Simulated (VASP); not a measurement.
GdIn, 2 atoms in the cell. Symmetry: Pm-3m, No. 221, cubic system. The conventional cell has a = 3.800 Å, b = 3.800 Å, c = 3.800 Å, α = 90.00°, β = 90.00°, γ = 90.00°. Gd (site symmetry m-3m) is surrounded by 8 In at 3.29 Å. Around In (site symmetry m-3m) lie 8 Gd at 3.29 Å. The cell comes from a database or a generator and needn't be the stable form of this composition.

| Property | Result |
| --- | --- |
| Program | VASP 6.6.1 |
| Task | single point |
| Functional | PBE |
| Potentials or basis | VASP PAW PBE potentials, release 64 (Gd, In_d) |
| Cutoff | 520 eV |
| k mesh | 9 × 9 × 9 |
| Occupations | fermi-dirac, width 0.05 eV |
| Spin | collinear spin, typed start |
| Starting moments | [7.0, 0.0] μB |
| Dipole correction | no |
| Further INCAR settings | ALGO = Normal; EDIFF = 1e-06; NBANDS = 26 |

Potentials or basis: VASP PAW PBE potentials, release 64 (Gd, In_d).

Run with:

```sh
$ cat potpaw_PBE.64/Gd/POTCAR potpaw_PBE.64/In_d/POTCAR > POTCAR
$ mpirun -np 1 vasp_std > vasp.out
```

Hardware: 1 thread of AMD EPYC 9R45 (Zen 5), with other jobs on the host.

Q: How long does it take, and how much memory?

A: It took 120 s on 1 thread of AMD EPYC 9R45 (Zen 5) (shared host), peak memory 0.21 GiB. Counts: scf iterations 30, k points 35.
